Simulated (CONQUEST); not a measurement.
Crystal: MnSe.

```
Se Mn
1.0
     3.86687    0.00000    0.00000
     0.00000    3.86687    0.00000
     0.00000    0.00000    5.46858
Se Mn
2 2
Direct
  0.00000 0.00000 0.50000
  0.50000 0.50000 0.00000
  0.00000 0.00000 0.00000
  0.50000 0.50000 0.50000
```

The cell is a database's computed one.

- Program: CONQUEST 1.3
- Task: single point
- Functional: PBEsol
- Potentials or basis: PseudoDojo NC PBEsol, DZP, grid cutoff 150 Ha
- k mesh: 7 × 7 × 5
- Occupations: fermi-dirac, width 0.05 eV
- Spin: collinear spin, ferromagnetic start
- Starting moments: [0.0, 0.0, 4.0, 4.0] μB

On this cell: pressure -4.2 GPa; largest force zero by symmetry; net moment 9.54 μB per cell; site moments Se +0.07; Mn +4.70 μB; band gap on the k mesh none (metal or under the smearing width).

The same run follows on a disturbed copy (atoms moved at random, drawn with an rms of 0.05 Å):

```
Se Mn
1.0
     3.86687    0.00000    0.00000
     0.00000    3.86687    0.00000
     0.00000    0.00000    5.46858
Se Mn
2 2
Direct
  0.01296 0.99939 0.49245
  0.51296 0.49939 0.99245
  0.49024 0.49393 0.50709
  0.99024 0.99393 0.00709
```

What does the disturbed cell give?

The energy (extrapolated to zero smearing) moves by +8.2 meV/atom; pressure -3.6 GPa; largest force 0.282 eV/Å; net moment 9.55 μB per cell; site moments Se +0.07; Mn +4.70 μB; band gap on the k mesh none (metal or under the smearing width).

Forces on the atoms (eV/Å):
```
Se  -0.205 -0.053  0.186
Se  -0.205 -0.053  0.186
Mn   0.200  0.053 -0.182
Mn   0.200  0.053 -0.182
```

Caveats: the box holds several primitive cells, so bands are folded and the points are those of the box's own zone; moments can come out somewhat high in this basis; the basis of atomic orbitals isn't converged, which shifts pressures, moduli and gaps; semilocal functionals often make such compounds metallic where correlation or magnetic order opens a gap, which also shifts bond lengths; only a ferromagnetic start was run, and an antiferromagnetic order may lie lower in energy.

Of two timed runs behind this (PBEsol single point), the shorter took 1.7 min of wall time and the longer 1.9 min, on one thread of Intel Xeon 6975P-C (Granite Rapids). Launch command: `OMP_NUM_THREADS=1 Conquest`. The hosts were shared with other jobs.
